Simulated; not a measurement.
Runs of the program on Fe. The typed cell holds 2 atoms: a = 2.415 Å, b = 2.647 Å, c = 4.273 Å, α = 89.96°, β = 89.90°, γ = 63.01°. This isn't the form of Fe at room conditions, which is bcc.

| task | level | U | cutoff (eV) | gap on the mesh (eV) | pressure (GPa) | moment (μB) | largest force (eV/Å) |
| --- | --- | --- | --- | --- | --- | --- | --- |
| band structure | LDA | - | 327 | - | (d) | 4.86 | 0.08 |
| density of states | PBEsol+U | Fe d U = 4 eV | 328 | none | (a) | 5.70 | (c) |
| density of states | PBEsol | - | 328 | none | -11.9 | 5.00 | 0.07 |
| density of states | PBEsol+U | Fe d U = 2 eV | 328 | none | (b) | 5.63 | 0.04 |

Alike in all rows: potentials or basis all-electron LAPW, scalar-relativistic; spin collinear, ferromagnetic start; cell as given; k mesh 12 × 11 × 6; smearing fermi-dirac 0.05 eV; basis error allowed 0.001 eV/atom.

Question: Fill in the values left out.

Answer: (a) 8.4; (b) -1.6; (c) 0.24; (d) -20.3.

Caveats: the magnetic state may not be the lowest (some runs); U is the effective U less J, on atomic orbitals that reach past the spheres (some runs); the U is typed as a test and isn't derived for this compound (some runs).

A k mesh can miss the band edges.

A gap of «none» marks a metal or a gap under the smearing width.

Not every run made on this cell is shown here.

Cost: 4 timed runs behind this (inputs of 2 atoms) needed 49 s to 5.5 min of wall time each, on 2 threads of Arm Neoverse V2 or Intel Xeon 6975P-C (Granite Rapids). Among them: LDA band structure, 80 s. Launch command: `dft run input.yaml --threads 2 --pin off --max-ram 6144MiB --backend cpu --events-out ev --progress --plain --runs-dir out`. The hosts were shared, so the times are rough. The program was a development build.
